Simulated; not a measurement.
# Na3Cl: the effect of functional

The system is Na3Cl.

```
Cl Na
1.0
     3.48642    0.00000    0.00000
     0.00000    3.48642    0.00000
     0.00000    0.00000    9.48697
Cl Na
1 3
Cartesian
  0.0000 0.0000 0.0000
  1.7432 1.7432 1.6539
  1.7432 1.7432 7.8331
  0.0000 0.0000 4.7435
```

The cell comes from a database or a generator and needn't be the stable form of this composition.

Alike in all runs:

| Item | Value |
| --- | --- |
| Program | unnamed code |
| Task | band structure |
| Potentials or basis | all-electron LAPW, scalar-relativistic |
| Cutoff | 135 eV (chosen from the basis error) |
| Basis error allowed | 0.002 eV/atom |
| k mesh | 8 × 8 × 3 |
| Occupations | fermi-dirac, width 0.05 eV |
| Spin | no spin polarisation |

| functional | pressure (GPa) | largest force (eV/Å) |
| --- | --- | --- |
| PBEsol | 0.1 | 0.07 |
| LDA | -1.0 | 0.01 |
| r2SCAN | ? | ? |

Problem. What does the run with functional r2SCAN give?

Solution. Pressure 0.3 GPa; largest force 0.03 eV/Å.

Time and hardware: 3 timed runs behind this (inputs of 4 atoms) took 13 to 16 s of wall time each, on 2 threads of Intel Xeon at 2.5 GHz (Skylake/Cascade Lake). The hosts were shared with other jobs. The program was a development build.
